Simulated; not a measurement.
# GaAs (Imm2): convergence with smearing width

Aim: find how far smearing width must go before the results for GaAs settle, at PBE. This setting moves, with any that are tied to it; all else stays.

All numbers are computed with an electronic-structure code; they aren't measurements. Logs are shortened: lines on timing, memory, paths and dates and some standing lists are left out, and cuts for length are marked.

## Step 1: Starting point

It takes space group Imm2 (No. 44, orthorhombic). Conventional cell: a = 4.956 Å, b = 5.263 Å, c = 2.970 Å, α = 90.00°, β = 90.00°, γ = 90.00°. As (site symmetry mm2) has 4 Ga at 2.67 to 2.69 Å and 2 As at 2.97 Å as nearest neighbours. Around Ga (site symmetry mm2) lie 4 As at 2.67 to 2.69 Å and 2 Ga at 2.97 Å.

Measurements of this composition are mostly on another form, of space group No. 216.

## Step 2: With smearing width 0.3 eV

input.yaml reads:

```yaml
crystal:
  lattice:
    - [-2.47805, 2.631704, 1.484833]
    - [2.47805, -2.631704, 1.484833]
    - [2.47805, 2.631704, -1.484833]
  atoms:
    - { symbol: As, position: [0.952416, 0.952416, 0.0] }
    - { symbol: Ga, position: [0.602063, 0.102063, 0.5] }
hamiltonian:
  xc: pbe
  pseudopotentials: { kind: nc_fr, accuracy: standard }
magnetization:
  noncollinear: true
  spin_orbit: true
kpoints:
  mp_grid: { grid: [9, 9, 9] }
scf:
  occupations: { method: fermi_dirac, width: 0.3 }
output:
  forces: true
  stress: true
  eigenvalues: true
```

Potentials or basis: PseudoDojo standard (PBE files).

Run with:

```console
> dft run input.yaml --threads 2 --pin off --max-ram 5632MiB --backend cpu --events-out ev --progress --plain --runs-dir out
```

Wall time 47 s (2 threads of Arm Neoverse V2, shared host); peak memory 1.2 GiB.

Results:

- Free energy: -4966.2619 eV
- Pressure: 0.4 GPa
- Largest force: 0.022 eV/Å
- Band gap on the k mesh: none (metal or under the smearing width)

## Step 3: With smearing width 0.2 eV

input.yaml, as its differences from that of step 2:

```diff
@@ -17,3 +17,3 @@
 scf:
-  occupations: { method: fermi_dirac, width: 0.3 }
+  occupations: { method: fermi_dirac, width: 0.2 }
 output:
```

Potentials or basis: PseudoDojo standard (PBE files).

Run with:

```console
> dft run input.yaml --threads 2 --pin off --max-ram 5632MiB --backend cpu --events-out ev --progress --plain --runs-dir out
```

Wall time 46 s (2 threads of Arm Neoverse V2, shared host); peak memory 1.2 GiB.

Results:

```yaml
Free_energy: -4966.2017 eV
Pressure: 0.1 GPa
Largest_force: 0.026 eV/Å
Band_gap_on_the_k_mesh: none (metal or under the smearing width)
```

## Step 4: With smearing width 0.15 eV

input.yaml, as its differences from that of step 3:

```diff
@@ -17,3 +17,3 @@
 scf:
-  occupations: { method: fermi_dirac, width: 0.2 }
+  occupations: { method: fermi_dirac, width: 0.15 }
 output:
```

Run with:

```console
> dft run input.yaml --threads 2 --pin off --max-ram 5632MiB --backend cpu --events-out ev --progress --plain --runs-dir out
```

Wall time 43 s (2 threads of Arm Neoverse V2, shared host); peak memory 1.1 GiB.

What came out:

* Free energy: -4966.1809 eV
* Pressure: -0.1 GPa
* Largest force: 0.028 eV/Å
* Band gap on the k mesh: none (metal or under the smearing width)

## Step 5: With smearing width 0.1 eV

input.yaml, as its differences from that of step 4:

```diff
@@ -17,3 +17,3 @@
 scf:
-  occupations: { method: fermi_dirac, width: 0.15 }
+  occupations: { method: fermi_dirac, width: 0.1 }
 output:
```

Run with:

```console
> dft run input.yaml --threads 2 --pin off --max-ram 5632MiB --backend cpu --events-out ev --progress --plain --runs-dir out
```

Wall time 43 s (2 threads of Arm Neoverse V2, shared host); peak memory 1.1 GiB.

What came out:

```yaml
Free_energy: -4966.1662 eV
Pressure: -0.2 GPa
Largest_force: 0.032 eV/Å
Band_gap_on_the_k_mesh: none (metal or under the smearing width)
```

## Step 6: With smearing width 0.05 eV

input.yaml, as its differences from that of step 5:

```diff
@@ -17,3 +17,3 @@
 scf:
-  occupations: { method: fermi_dirac, width: 0.1 }
+  occupations: { method: fermi_dirac, width: 0.05 }
 output:
```

Potentials or basis: PseudoDojo standard (PBE files).

Run with:

```console
> dft run input.yaml --threads 2 --pin off --max-ram 5632MiB --backend cpu --events-out ev --progress --plain --runs-dir out
```

Run time: 43 s. Hardware: 2 threads of Arm Neoverse V2, shared host; peak memory 1.1 GiB.

It converged, with:

| Quantity | Value |
| --- | --- |
| Free energy | -4966.1577 eV |
| Pressure | -0.3 GPa |
| Largest force | 0.038 eV/Å |
| Band gap on the k mesh | none (metal or under the smearing width) |

## Step 7: With smearing width 0.025 eV

input.yaml, as its differences from that of step 6:

```diff
@@ -17,3 +17,3 @@
 scf:
-  occupations: { method: fermi_dirac, width: 0.05 }
+  occupations: { method: fermi_dirac, width: 0.025 }
 output:
```

Run with:

```console
> dft run input.yaml --threads 2 --pin off --max-ram 5632MiB --backend cpu --events-out ev --progress --plain --runs-dir out
```

Wall time 43 s (2 threads of Arm Neoverse V2, shared host); peak memory 1.1 GiB.

Results (log left out):

- Free energy: -4966.1559 eV
- Pressure: -0.3 GPa
- Largest force: 0.040 eV/Å
- Band gap on the k mesh: none (metal or under the smearing width)

## Step 8: With smearing width 0.01 eV

input.yaml, as its differences from that of step 7:

```diff
@@ -17,3 +17,3 @@
 scf:
-  occupations: { method: fermi_dirac, width: 0.025 }
+  occupations: { method: fermi_dirac, width: 0.01 }
 output:
```

Run with:

```console
> dft run input.yaml --threads 2 --pin off --max-ram 5632MiB --backend cpu --events-out ev --progress --plain --runs-dir out
```

Run time: 43 s. Hardware: 2 threads of Arm Neoverse V2, shared host; peak memory 1.1 GiB.

The run converged. Its results:

```
Free energy            : -4966.1555 eV
Pressure               : -0.3 GPa
Largest force          : 0.041 eV/Å
Band gap on the k mesh : none (metal or under the smearing width)
```

## Step 9: With smearing width 0.005 eV

input.yaml, as its differences from that of step 8:

```diff
@@ -17,3 +17,3 @@
 scf:
-  occupations: { method: fermi_dirac, width: 0.01 }
+  occupations: { method: fermi_dirac, width: 0.005 }
 output:
```

Potentials or basis: PseudoDojo standard (PBE files).

Run with:

```console
> dft run input.yaml --threads 2 --pin off --max-ram 5632MiB --backend cpu --events-out ev --progress --plain --runs-dir out
```

What it wrote:

```text
Warning: RAYON_NUM_THREADS=2 ignored (pool sized by the plan → 2); use --threads N
Engine: dft, aarch64-unknown-linux-gnu
Pseudopotentials: kind: nc_fr
Pseudopotential: As, nc_fr, valence charge 15, recommended cutoff 1142.878222 eV (normal), As.nc_fr.paw (PseudoDojo's, or run here from an input of PseudoDojo's; its table is named by hamiltonian.pseudopotentials.accuracy)
Pseudopotential: Ga, nc_fr, valence charge 13, recommended cutoff 1088.45545 eV (normal), Ga.nc_fr.paw (PseudoDojo's, or run here from an input of PseudoDojo's; its table is named by hamiltonian.pseudopotentials.accuracy)
Functional definition: PBE
  parameter kappa = 0.804
  parameter beta = 0.06672455060314922
  exchange = pbe_x(kappa = kappa, mu = beta*pi^2/3)
  correlation = pbe_c(beta = beta)
non-collinear run that drives no moment, with spin-orbit: no starting moment large enough to seed its density (crystal.atoms[].spin), no starting occupations that ask for one, no magnetisation constraint and no magnetic field, so the semilocal B_xc is pinned to zero
Crystal: 2 atoms, lattice volume = 38.733 Å³
Basis set: ecut = 1142.878222 eV, 3375 PW (Γ), exchange–correlation on 90×90×90 points (8 copies of the dense FFT grid, shifted against one another)
Bands: 36, of which v1, the nominal top of the filled ones, is band 28 counted from 1 (27 counted from 0)
Symmetry: 4 space group operations + 4 with time reversal
Magnetic group: BNS 44.230 (UNI 328), of the structure as read, at distance tolerance 3.4e-5 Å
k-points: 125 of 729 (time reversal used)
Projection manifold: j_resolved (fully-relativistic pseudo-atomic orbitals)
Non-local potential: As, projectors of the file, l = 0: 2, l = 1: 4, l = 2: 4
Non-local potential: Ga, projectors of the file, l = 0: 2, l = 1: 4, l = 2: 4
Initial density: superposition of atomic densities (chi_scale 0.1, normalization cell, long waves kept (reshape's long-wave potential 0.00 eV rms))
Initial wavefunctions: pseudopotential atomic-orbital guess
Functional: x = pbe(κ = 0.804, μ = 0.2195149727645171), c = pbe(β = 0.06672455060314922)
SCF iter   1: F=—  HF=-4966.259009 eV  |F-HF|=—  |Δ(HF+E_count)|=         —  Δρ=2.88e-2  dr2=3.36e-1  dr2_m=0.00e0 (ungated)  ethr=3.10e-3  |M|=0.00e0 ∫|m|=0.00e0 μB  |m|>n=0.0e0 m-floor=0.0e0 τ_xc=0.0e0  β_m=0.30  ⟨swp⟩=7.6  Hψ=23145  notcnv=0
preconditioner: auto → Kerker (q_TF=auto, 2.585 Å⁻¹)  [metal: Δε(μ)=0.007 eV  Ē_g=15.381 eV  σ=0.005 eV  W_gap=0.32  n_scr=16 (ndim 8)  ℏωp=25.3 eV  f_vac=0.000  D(μ)=1.07/eV (n_scr^D=4)]
spin=Noncollinear: Kerker preconditioning applied to the charge; magnetization (m_x, m_y, m_z) channels mix plain (no charge-response kernel on spin).
SCF iter   2: F=—  HF=-4966.207170 eV  |F-HF|=—  |Δ(HF+E_count)|=   5.18e-2  Δρ=2.12e-2  dr2=1.84e-1  dr2_m=0.00e0 (ungated)  ethr=1.20e-3  |M|=0.00e0 ∫|m|=0.00e0 μB  |m|>n=0.0e0 m-floor=0.0e0 τ_xc=0.0e0  β_m=0.65  ⟨swp⟩=1.3  Hψ=5567  notcnv=0  defer=133
SCF iter   3: F=—  HF=-4966.156066 eV  |F-HF|=—  |Δ(HF+E_count)|=   5.11e-2  Δρ=4.02e-3  dr2=3.23e-3  dr2_m=0.00e0 (ungated)  ethr=6.57e-4  |M|=0.00e0 ∫|m|=0.00e0 μB  |m|>n=0.0e0 m-floor=0.0e0 τ_xc=0.0e0  β_m=0.82  ⟨swp⟩=3.0  Hψ=8814  notcnv=0  defer=314
SCF iter   4: F=—  HF=-4966.155478 eV  |F-HF|=—  |Δ(HF+E_count)|=   5.87e-4  Δρ=1.05e-3  dr2=2.73e-4  dr2_m=0.00e0 (ungated)  ethr=1.15e-5  |M|=0.00e0 ∫|m|=0.00e0 μB  |m|>n=0.0e0 m-floor=0.0e0 τ_xc=0.0e0  β_m=0.91  ⟨swp⟩=3.2  Hψ=9562  notcnv=0  defer=392
SCF iter   5: F=—  HF=-4966.155516 eV  |F-HF|=—  |Δ(HF+E_count)|=   3.78e-5  Δρ=2.33e-4  dr2=1.44e-5  dr2_m=0.00e0 (ungated)  ethr=9.76e-7  |M|=0.00e0 ∫|m|=0.00e0 μB  |m|>n=0.0e0 m-floor=0.0e0 τ_xc=0.0e0  β_m=0.95  ⟨swp⟩=3.0  Hψ=8213  notcnv=0  defer=392
SCF iter   6: F=—  HF=-4966.155426 eV  |F-HF|=—  |Δ(HF+E_count)|=   8.99e-5  Δρ=4.21e-5  dr2=8.44e-7  dr2_m=0.00e0 (ungated)  ethr=5.15e-8  |M|=0.00e0 ∫|m|=0.00e0 μB  |m|>n=0.0e0 m-floor=0.0e0 τ_xc=0.0e0  β_m=0.97  ⟨swp⟩=2.4  Hψ=5691  notcnv=0  defer=392
SCF iter   7: F=-4966.155427 eV  HF=-4966.155427 eV  |F-HF|=5.00e-9  |Δ(HF+E_count)|=   2.20e-7  Δρ=1.15e-5  dr2=4.26e-8  dr2_m=0.00e0 (ungated)  ethr=3.57e-10  |M|=0.00e0 ∫|m|=0.00e0 μB  |m|>n=0.0e0 m-floor=0.0e0 τ_xc=0.0e0  ⟨swp⟩=11.3  Hψ=20582  notcnv=0
SCF 1 converged in 7 iterations: F = -4966.155427 eV  dr2 = 4.26e-8
SCF converged after 7 iterations
Magnetization: |M| = 0.0000 μB,  M = (+0.0000, +0.0000, +0.0000) μB
Absolute magnetization: 0.0000 μB (∫|m|)
  site 0: m = (+0.0000, +0.0000, +0.0000) μB, |m| = 0.0000 μB  (R = 1.10 Å)
  site 1: m = (+0.0000, +0.0000, +0.0000) μB, |m| = 0.0000 μB  (R = 1.10 Å)
Free energy (F): -4966.155427 eV
Harris-Foulkes:  -4966.155427 eV  (|F-HF|=5.00e-9)
Internal energy: -4966.155381 eV  (E = F + TS)
E sigma→0 (E₀):  -4966.155404 eV
Entropy (-TS):   -0.000045 eV (-0.023 meV/atom)
Fermi energy:    11.318489 eV
--- Per-component energies (eV) ---
  E_band       = -233.421118
  E_kinetic    = 3780.071206
  E_local      = -3364.023438  (includes V_loc(G=0)·N_el)
  E_nonlocal   = -2463.985080
  E_hartree    = 1308.799315
  E_xc         = -1215.533844
  E_vxc        = -803.076748  (∫ρ·V_xc dr)
  E_ewald      = -3011.483541
  E_smearing   = -0.000045  (= −TS)
  E_closure    = -0.000000  (closes the sum)
  Σ components = -4966.155427   (vs F -4966.155427, Δ=0.00e0)
--- Forces (eV/Å), atoms counted from 1 ---
  atom   1  As     0.00000000    -0.00000000    -0.04015330
  atom   2  Ga     0.00000000     0.00000000     0.04016235
  max |Σ_I F_I| component: 9.05e-6 eV/Å
--- Stress (GPa, compression-positive) ---
       -1.253844       0.000000      -0.000000
        0.000000      -0.393052      -0.000000
       -0.000000      -0.000000       0.625958
  P = ⅓ Tr σ = -0.3403 GPa (-3.403 kbar)
--- Band table (eV; the first three rows and the last of 125) ---
  k-point 0: bands = ["-24.8605", "-24.8605", "-24.8313", "-24.8313", "-24.1395", "-24.1395", "-24.1132", "-24.1132", "-24.1010", "-24.1010", "-3.9673", "-3.9673", "-3.9127", "-3.9127", "-3.5106", "-3.5106", "-3.4633", "-3.4633", "-3.4208", "-3.4208", "-2.0834", "-2.0834", "8.2872", "8.2872", "9.0060", "9.0060", "9.4150", "9.4150", "15.3084", "15.3084", "15.6346", "15.6346", "18.9244", "18.9244", "19.9189", "19.9189"]
  k-point 1: bands = ["-24.8605", "-24.8605", "-24.8313", "-24.8313", "-24.1395", "-24.1395", "-24.1132", "-24.1131", "-24.1009", "-24.1009", "-3.9680", "-3.9635", "-3.9134", "-3.9126", "-3.5121", "-3.5060", "-3.4639", "-3.4637", "-3.4212", "-3.4201", "-1.9701", "-1.9687", "6.9291", "6.9301", "9.3481", "9.3517", "10.3173", "10.3190", "15.5026", "15.5475", "15.8943", "15.9017", "17.9974", "18.0960", "19.2044", "19.2880"]
  k-point 2: bands = ["-24.8604", "-24.8604", "-24.8311", "-24.8311", "-24.1395", "-24.1394", "-24.1130", "-24.1130", "-24.1007", "-24.1007", "-3.9657", "-3.9594", "-3.9145", "-3.9131", "-3.5102", "-3.5017", "-3.4657", "-3.4650", "-3.4203", "-3.4193", "-1.6390", "-1.6372", "5.2483", "5.2490", "9.7317", "9.7381", "11.4236", "11.4255", "15.1663", "15.2689", "16.3220", "16.4501", "17.2840", "17.3644", "18.4981", "18.5246"]
  k-point 124: bands = ["-24.8601", "-24.8601", "-24.8305", "-24.8305", "-24.1392", "-24.1392", "-24.1123", "-24.1123", "-24.1000", "-24.1000", "-3.9786", "-3.9779", "-3.9554", "-3.9523", "-3.5231", "-3.5193", "-3.4975", "-3.4960", "-3.4034", "-3.4028", "0.5656", "0.5660", "4.7347", "4.7414", "5.7394", "5.7399", "6.8910", "6.8991", "14.2156", "14.2242", "17.6091", "17.6124", "21.7441", "21.7562", "21.8912", "21.9220"]
```

Run time: 44 s. Hardware: 2 threads of Arm Neoverse V2, shared host; peak memory 1.1 GiB.

Results:

```yaml
Free_energy: -4966.1554 eV
Pressure: -0.3 GPa
Largest_force: 0.040 eV/Å
Band_gap_on_the_k_mesh: none (metal or under the smearing width)
```

## Step 10: Summary

```tsv
smearing width	energy less the tightest run, at zero smearing (meV/atom)	pressure (GPa)	largest force (eV/Å)	SCF cycles	CPU time (s)	peak memory (GiB)
0.3 eV	1.70	0.40	0.022	7	93	1.2
0.2 eV	0.64	0.06	0.026	7	92	1.2
0.15 eV	0.54	-0.08	0.028	7	85	1.1
0.1 eV	0.42	-0.21	0.032	7	85	1.1
0.05 eV	0.18	-0.31	0.038	7	85	1.1
0.025 eV	0.03	-0.34	0.040	7	85	1.1
0.01 eV	-0.01	-0.34	0.041	7	86	1.1
0.005 eV	0.00	-0.34	0.040	7	87	1.1
```

Against the tightest run, the energy stays within 1 meV/atom from 0.2 eV on; the pressure stays within 0.1 GPa from 0.05 eV on; the largest force stays within 0.005 eV/Å from 0.05 eV on. Narrower smearing needs a denser k mesh, so at a fixed mesh the narrowest width isn't the most accurate. The tightest run that finished is the yardstick and may itself not be fully converged.
